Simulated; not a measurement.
GaSe under changes of volume

One of the cells (26.845 Å³/atom); the others are scaled copies at fixed shape and fractional positions:

```
Se Ga
1.0
     1.88709    1.08951    8.70470
    -1.88709    1.08951    8.70470
     0.00000   -2.17902    8.70470
Se Ga
2 2
Cartesian
  0.0000 0.0000 15.0411
  0.0000 0.0000 19.7859
  0.0000 0.0000 24.9008
  0.0000 0.0000 1.2225
```

Measurements of this composition are mostly on another form, of space group No. 187.

```yaml
Program: an electronic-structure code
Functional: PBEsol
Potentials_or_basis: all-electron LAPW, scalar-relativistic
Cutoff: 301 eV (chosen from the basis error)
Basis_error_allowed: 0.002 eV/atom
k_mesh: 8 × 8 × 8
Occupations: fermi-dirac, width 0.05 eV
Spin: no spin polarisation
```

```csv
volume (Å³/atom),energy over the lowest point (meV/atom),pressure (GPa),gap on the mesh (eV),largest force (eV/Å)
25.235,?,?,?,?
25.772,3.83,1.8,1.44,0.386
26.308,0.00,0.5,1.35,0.212
26.845,0.03,-0.5,1.26,0.051
27.382,3.50,-1.5,1.18,0.106
27.919,10.05,-2.4,1.11,0.245
28.456,19.35,-3.2,1.04,0.373
```

**Question.** What does the run at 25.235 Å³/atom give?

**Answer.** Energy over the lowest point 11.96 meV/atom; pressure 3.1 GPa; gap on the mesh 1.54 eV; largest force 0.574 eV/Å.

Worked out: A Birch-Murnaghan fit of order 3 (a polynomial in V^(-2/3)) to the other rows has its minimum at 26.57 Å³/atom with B0 = V·E''(V) = 54 GPa and B' = 4.6 at fixed shape and positions, which overstates the stiffness. It gives 11.99 meV/atom at 25.235 Å³/atom, against the run's 11.96, and -dE/dV = 3.1 GPa, against 3.1. A straight line through the other rows of the gap, of slope -4.04 eV per unit of ln V (its deformation potential), extrapolates to 1.52 eV, against the run's 1.54.

Energies are extrapolated to zero smearing.

A mesh can miss the band edges. Spin-orbit coupling on Ga, Se is left out.

Cost: 7 timed runs behind this (PBEsol single point; inputs of 4 atoms) took 1.9 to 2 min of wall time each (median 2 min), on 2 threads of Arm Neoverse V1. Launch command: `dft run input.yaml --threads 2 --pin off --max-ram 6144MiB --backend cpu --events-out ev --progress --plain --runs-dir out`. The hosts were shared, so the times are rough. The program was a development build.
